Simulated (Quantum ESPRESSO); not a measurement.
## BaO2 under changes of volume

One of the cells (16.328 Å³/atom); the others are scaled copies at fixed shape and fractional positions:

```
Ba O
1.0
    -1.90080    1.90080    3.38930
     1.90080   -1.90080    3.38930
     1.90080    1.90080   -3.38930
Ba O
1 2
Direct
  0.00000 0.00000 0.00000
  0.60930 0.60930 0.00000
  0.39070 0.39070 0.00000
```

| Property | Result |
| --- | --- |
| Program | Quantum ESPRESSO 7.5 |
| Functional | PBEsol |
| Potentials or basis | GBRV 1.5 PBEsol |
| Cutoff | 612 eV |
| Density cutoff | 4898 eV |
| k mesh | 10 × 10 × 10 |
| Occupations | fermi-dirac, width 0.05 eV |
| Spin | no spin polarisation |

```tsv
volume (Å³/atom)	energy over the lowest point (meV/atom)	pressure (GPa)	gap on the mesh (eV)
15.348	17.39	6.1	1.97
15.674	7.14	3.7	2.01
16.001	1.51	1.6	2.05
16.328	0.00	-0.3	2.09
16.654	2.17	-2.0	2.12
16.981	?	?	?
17.307	16.01	-4.9	2.18
```

Q: What does the run at 16.981 Å³/atom give?

A: Energy over the lowest point 7.62 meV/atom; pressure -3.5 GPa; gap on the mesh 2.15 eV.

Worked out: A Birch-Murnaghan fit of order 3 (a polynomial in V^(-2/3)) to the other rows has its minimum at 16.29 Å³/atom with B0 = V·E''(V) = 91 GPa and B' = 4.7 at fixed shape and positions, which overstates the stiffness. It gives 7.64 meV/atom at 16.981 Å³/atom, against the run's 7.62, and -dE/dV = -3.4 GPa, against -3.5. A straight line through the other rows of the gap, of slope 1.76 eV per unit of ln V (its deformation potential), gives 2.15 eV, against the run's 2.15.

Energies are extrapolated to zero smearing.

Caveats: spin-orbit coupling is left out, which moves the levels of the heavy elements.

A mesh can miss the band edges.

Timing: 7 timed runs behind this (PBEsol single point; inputs of 3 atoms) needed 16 to 18 s of wall time each (median 18 s), on 2 MPI ranks of Intel Xeon 6975P-C (Granite Rapids). Launch command: `OMP_NUM_THREADS=1 mpirun -n 2 pw.x -nk 2 -in pw.in > pw.out`. The hosts were shared, so the times are rough.
